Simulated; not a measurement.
## Sr2IN: frozen-core PAW against all-electron methods

```
Sr I N
1.0
     2.00515    1.15767    7.70460
    -2.00515    1.15767    7.70460
     0.00000   -2.31535    7.70460
Sr I N
2 1 1
Direct
  0.27640 0.27640 0.27640
  0.72360 0.72360 0.72360
  0.00000 0.00000 0.00000
  0.50000 0.50000 0.50000
```

Atoms are numbered in the order listed.

The cell comes from COD entry 1528373, which wasn't checked; take it as a given geometry.

Spin–orbit coupling is left out, though it moves levels of the heavy atoms by tenths of an eV or more.

All numbers are computed: DFT, PBE, PAW with the program's default frozen-core files, scalar-relativistic; DFT, PBE, all-electron LAPW, scalar-relativistic.

For PAW: a Γ-centred 7×7×7 k mesh, Fermi–Dirac smearing of 0.03 eV, cutoff 420 eV, no spin polarisation. LAPW targets a basis error of 1 meV/atom. The runs share mesh, smearing and spin set-up. Plane-wave (PAW) pressures include the program's estimate of the Pulay term.

Stress and pressure are positive in compression.

Levels count from the Fermi level.

PAW results:

| quantity | PAW |
| --- | --- |
| pressure (GPa) | 26.40 |
| stress xx (GPa) | 31.89 |
| stress zz (GPa) | 15.41 |
| force on Sr1, z (eV/Å) | -8.648 |
| highest filled level at H0 (eV) | -0.582 |
| lowest empty level at H0 (eV) | 0.484 |
| highest filled level at Γ (eV) | -0.571 |
| lowest empty level at Γ (eV) | 0.351 |
| highest filled level at L (eV) | -0.373 |
| lowest empty level at L (eV) | 0.086 |

What does full-potential LAPW give for the same quantities?


```
                       quantity    LAPW
                 pressure (GPa)   26.41
                stress xx (GPa)   31.91
                stress zz (GPa)   15.42
         force on Sr1, z (eV/Å)  -8.650
highest filled level at H0 (eV)  -0.582
  lowest empty level at H0 (eV)   0.485
 highest filled level at Γ (eV)  -0.571
   lowest empty level at Γ (eV)   0.351
 highest filled level at L (eV)  -0.373
   lowest empty level at L (eV)   0.086
```

Cost: of two timed runs behind this (inputs of 4 atoms), the shorter took 52 s of wall time and the longer 81 s, on one thread (processor not recorded). The program was a development build.
